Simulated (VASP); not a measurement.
A run of VASP 6.6.1:

The input INCAR:

```
SYSTEM = FeNi
PREC     = Accurate       ! precision mode
ENCUT    = 520            ! plane-wave cutoff, eV
EDIFF    = 1E-6           ! SCF threshold, eV
ISMEAR   = 0              ! smearing method
SIGMA    = 0.012          ! smearing width, eV
LREAL    = .False.        ! projectors in reciprocal space
LASPH    = .True.         ! aspherical terms in the spheres
NELM     = 150            ! most SCF steps
ALGO     = Fast           ! electronic algorithm
ISIF     = 2              ! what is computed and relaxed
LWAVE    = .False.        ! write WAVECAR
LCHARG   = .True.         ! write CHGCAR
ISPIN    = 2              ! spin polarisation
MAGMOM   = 1 3            ! initial moments
LORBIT   = 11             ! projections on sites
LMAXMIX  = 4              ! l up to which the mixer works
GGA      = PE             ! functional
LELF     = .True.         ! ELF
LVHAR    = .True.
```

File KPOINTS:

```
Automatic mesh
0
Gamma
  10 10 8
  0 0 0
```

The input POSCAR:

```
FeNi
1.0
    2.5330000000      0.0000000000      0.0000000000
    0.0000000000      2.5330000000      0.0000000000
    0.0000000000      0.0000000000      3.5820000000
Ni Fe
1 1
Direct
    0.5000000000      0.5000000000      0.5000000000
    0.0000000000      0.0000000000      0.0000000000
```

Potentials or basis: VASP PAW PBE potentials, release 64 (Ni, Fe).

Run with:

```sh
$ cat potpaw_PBE.64/Ni/POTCAR potpaw_PBE.64/Fe/POTCAR > POTCAR
$ mpirun -np 1 vasp_std > vasp.out
```

Hardware: 1 thread of AMD EPYC 9R45 96-Core Processor (Zen 5), with other jobs on the host.

Task: Estimate the wall time of this run.

Result: Wall time 40 s on 1 thread of AMD EPYC 9R45 96-Core Processor (Zen 5) (shared host), peak memory 0.15 GiB. Counts: scf iterations 15, k points 105.
